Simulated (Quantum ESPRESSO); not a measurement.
**TaC under changes of volume**

One of the cells (10.985 Å³/atom); the others are scaled copies at fixed shape and fractional positions:

```
Ta C
1.0
     0.00000    2.22300    2.22300
     2.22300    0.00000    2.22300
     2.22300    2.22300    0.00000
Ta C
1 1
Direct
  0.00000 0.00000 0.00000
  0.50000 0.50000 0.50000
```

| Quantity | Value |
| --- | --- |
| Program | Quantum ESPRESSO 7.5 |
| Functional | PBEsol |
| Potentials or basis | PseudoDojo 0.4.1 SR PBEsol standard |
| Cutoff | 1116 eV |
| Density cutoff | 4463 eV |
| k mesh | 10 × 10 × 10 |
| Occupations | fermi-dirac, width 0.05 eV |
| Spin | no spin polarisation |

| volume (Å³/atom) | energy over the lowest point (meV/atom) | pressure (GPa) |
| --- | --- | --- |
| 10.326 | 39.54 | 22.0 |
| 10.546 | 15.35 | 13.3 |
| 10.766 | 2.55 | 5.4 |
| 10.985 | 0.00 | -1.7 |
| 11.205 | 6.69 | -8.1 |
| 11.425 | 21.70 | -13.8 |
| 11.645 | ? | ? |

**Question.** What does the run at 11.645 Å³/atom give?

**Answer.** Energy over the lowest point 44.22 meV/atom; pressure -19.0 GPa.

Worked out: A Birch-Murnaghan fit of order 3 (a polynomial in V^(-2/3)) to the other rows has its minimum at 10.93 Å³/atom with B0 = V·E''(V) = 343 GPa and B' = 4.2. It gives 44.24 meV/atom at 11.645 Å³/atom, against the run's 44.22, and -dE/dV = -19.0 GPa, against -19.0.

Energies are extrapolated to zero smearing.

Time and hardware: 7 timed runs behind this (PBEsol single point; inputs of 2 atoms) took 19 to 35 s of wall time each (median 20 s), on one thread of Arm Neoverse V2. Launch command: `OMP_NUM_THREADS=1 pw.x -in pw.in > pw.out`. The hosts were shared, so the times are rough.
